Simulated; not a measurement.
# Bi under changes of volume

One of the cells (31.117 Å³/atom); the others are scaled copies at fixed shape and fractional positions:

```
Bi
1.0
    -1.98143    1.98143    1.98143
     1.98143   -1.98143    1.98143
     1.98143    1.98143   -1.98143
Bi
1
Direct
  0.00000 0.00000 0.00000
```

This isn't the form of Bi at room conditions, which is rhombohedral.

- Program: an electronic-structure code
- Functional: r2SCAN
- Potentials or basis: all-electron LAPW, scalar-relativistic
- Cutoff: 159 eV (chosen from the basis error)
- Basis error allowed: 0.001 eV/atom
- k mesh: 9 × 9 × 9
- Occupations: fermi-dirac, width 0.05 eV
- Spin: no spin polarisation

```csv
volume (Å³/atom),energy over the lowest point (meV/atom),pressure (GPa)
29.250,24.01,4.1
29.872,?,?
30.495,2.86,1.3
31.117,0.00,0.1
31.739,1.71,-1.0
32.362,7.52,-2.0
32.984,17.01,-2.9
```

Q: What does the run at 29.872 Å³/atom give?

A: Energy over the lowest point 10.74 meV/atom; pressure 2.6 GPa.

Worked out: A Birch-Murnaghan fit of order 3 (a polynomial in V^(-2/3)) to the other rows has its minimum at 31.19 Å³/atom with B0 = V·E''(V) = 58 GPa and B' = 3.9. It gives 10.68 meV/atom at 29.872 Å³/atom, against the run's 10.74, and -dE/dV = 2.7 GPa, against 2.6.

Energies are extrapolated to zero smearing.

Time and hardware: 7 timed runs behind this (r2SCAN single point) took 8.2 to 9 s of wall time each (median 8.9 s), on one thread of Arm Neoverse N1. Launch command: `dft run input.yaml --threads 1 --pin off --max-ram 3072MiB --backend cpu --events-out ev --progress --plain --runs-dir out`. The hosts were shared, and the program was a development build.
